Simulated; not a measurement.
Structure: BaH2 (P6_3/mmc) from a database of computed structures, at its r2SCAN minimum. Space group P6_3/mmc (No. 194), hexagonal; a = 4.437 Å, c = 6.003 Å in the conventional setting, 17.05 Å³ an atom. Ba has 11 H at 2.56–3.00 Å; H has 5 Ba at 2.56–3.00 Å and 6 H at 2.97 Å; H has 6 Ba at 2.97 Å and 8 H at 2.97–3.00 Å.

```cif
data_structure
_symmetry_space_group_name_H-M 'P6_3/mmc'
_symmetry_Int_Tables_number 194
_cell_length_a 4.4365
_cell_length_b 4.4365
_cell_length_c 6.0026
_cell_angle_alpha 90.000
_cell_angle_beta 90.000
_cell_angle_gamma 120.000
_cell_volume 102.32
loop_
_atom_site_label
_atom_site_type_symbol
_atom_site_symmetry_multiplicity
_atom_site_Wyckoff_symbol
_atom_site_fract_x
_atom_site_fract_y
_atom_site_fract_z
_atom_site_occupancy
Ba1 Ba 2 c 0.66667 0.33333 0.75000 1
H1 H 2 d 0.33333 0.66667 0.75000 1
H2 H 2 a 0.00000 0.00000 0.50000 1
```

4 runs of a plane-wave code on this cell differ in the functional (and in the settings that go with it). Levels are in eV from each run's valence top; v1 is the last filled band, c1 the first empty one.

Run A, mean stress -0.2 GPa (compression positive):
```tsv
point	v4	v3	v2	v1	c1	c2
Γ	-4.65	-3.16	-0.43	0.00	3.89	3.89
M	-2.69	-2.31	-1.72	-1.57	3.75	4.99
K	-2.08	-2.08	-2.02	-1.76	4.41	4.41
A	-3.47	-3.47	-0.45	-0.45	3.77	3.77
```

Run B, mean stress +5.0 GPa (compression positive):
```tsv
point	v4	v3	v2	v1	c1	c2
Γ	-5.76	-3.84	-0.50	0.00	10.51	10.51
M	-3.21	-2.74	-2.14	-1.76	10.46	11.69
K	-2.53	-2.53	-2.43	-1.96	11.17	11.17
A	-4.26	-4.26	-0.49	-0.49	10.42	10.42
```

Run C, mean stress 0.0 GPa (compression positive):
```tsv
point	v4	v3	v2	v1	c1	c2
Γ	-4.12	-2.87	-0.35	0.00	3.46	3.46
M	-2.45	-2.06	-1.49	-1.43	3.27	4.60
K	-1.85	-1.85	-1.79	-1.61	3.93	3.93
A	-3.09	-3.09	-0.41	-0.41	3.33	3.33
```

Run D, mean stress +0.1 GPa (compression positive):
```tsv
point	v4	v3	v2	v1	c1	c2
Γ	-4.15	-2.85	-0.36	0.00	3.00	3.00
M	-2.44	-2.08	-1.49	-1.45	2.80	4.06
K	-1.85	-1.85	-1.79	-1.63	3.46	3.46
A	-3.10	-3.10	-0.42	-0.42	2.86	2.86
```

**Question.** Match the runs to PBE, r2SCAN, HSE06, Hartree-Fock.

**Answer.** A is HSE06, B is Hartree-Fock, C is r2SCAN, D is PBE. In order of the gap: PBE 1.80, r2SCAN 2.28, HSE06 2.66, Hartree-Fock 9.18 eV.

The values are computed, spin-unpolarised, and not measurements.

The runs are scalar-relativistic, without spin-orbit coupling.

The program warns that its thresholds are loose for a hybrid's stress.

The meshes of the hybrids are coarse, so their gaps aren't converged to the digits shown.

Cost: 6 timed runs behind this (inputs of 6 atoms) took 9.1 s to 6.9 min of wall time each (median 19 s), on 4 threads of Intel Xeon at 2.5 GHz (Skylake/Cascade Lake). For example: PBE band structure, 9.1 s; r2SCAN single point, 13 s; PBE relaxation, 14 s; r2SCAN relaxation, 24 s; HSE06 single point, 6.9 min. Launch command: `dft run input.yaml --threads 4 --pin off --max-ram 7372MiB --backend cpu --events-out ev --progress --plain --runs-dir out`. The times give a sense of scale, and aren't a controlled comparison. The hosts were shared, and the program was a development build.
